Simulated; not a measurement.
Crystal: LuAl3.

```
Lu Al
1.0
     4.16854    0.00000    0.00000
     0.00000    4.16854    0.00000
     0.00000    0.00000    4.16854
Lu Al
1 3
Cartesian
  0.0000 0.0000 0.0000
  2.0843 0.0000 2.0843
  2.0843 2.0843 0.0000
  0.0000 2.0843 2.0843
```

The cell comes from a database or a generator and needn't be the stable form of this composition.

Base run:

- Program: an electronic-structure code
- Functional: PBEsol
- Potentials or basis: all-electron LAPW, scalar-relativistic
- Cutoff: 170 eV (chosen from the basis error)
- Basis error allowed: 0.002 eV/atom
- k mesh: 7 × 7 × 7
- Occupations: fermi-dirac, width 0.05 eV
- Spin: no spin polarisation

Its results: pressure -1.5 GPa.

**Question.** The run is repeated on the same cell with these changes: functional from PBEsol to LDA. What comes out?

**Answer.** Pressure -4.1 GPa.

LDA binds more tightly than PBEsol, so the same cell stands under less pressure.

Wall times with 4 atoms in the input: PBEsol band structure, 9.8 s; LDA band structure, 9.9 s. They ran on 2 threads of Arm Neoverse V1. This isn't a like-for-like benchmark. The hosts were shared, and the program was a development build.
